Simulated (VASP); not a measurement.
Runs of VASP 6.6.1 on AlGaN2. The typed cell holds 16 atoms: a = 6.046 Å, b = 6.046 Å, c = 6.350 Å, α = 105.22°, β = 105.22°, γ = 116.64°. The cell comes from a database or a generator and needn't be the stable form of this composition.

```tsv
cell	smearing	gap on the mesh (eV)	pressure (GPa)	largest force (eV/Å)
P1, 11.23 Å³/atom	fermi-dirac 0.02 eV	4.42	0.1	1.57
the relaxed cell repeated 4 times, on the trajectory's mesh	gaussian 0.1 eV	4.76	4.9	0.06
P1, 11.41 Å³/atom	fermi-dirac 0.02 eV	(b)	-3.1	(a)
P1, 11.16 Å³/atom	fermi-dirac 0.02 eV	4.54	1.2	1.82
```

Alike in all rows: task single point; level PBE; potentials or basis VASP PAW PBE potentials, release 64 (Al, Ga_d, N); no spin polarisation; k mesh 2 × 2 × 2, shifted; cutoff (eV) 520; the mesh is coarse, so values aren't converged.

**Question.** Estimate the missing entries.

**Answer.** (a) 1.46; (b) 4.43.

Caveats: all runs use coarse meshes; forces of over 1 eV/Å show positions far from the minimum, so gaps and moduli don't describe the material at rest (some runs).

A k mesh can miss the band edges, and the runs leave out spin-orbit coupling on Ga.

Run times: 4 timed runs behind this (PBE single point; inputs of 16 atoms) took 82 s to 1.9 min of wall time each, on one MPI rank of AMD EPYC 9R45 (Zen 5). Launch command: `mpirun -np 1 vasp_std > vasp.out`. The hosts were shared with other jobs, which can slow a run.
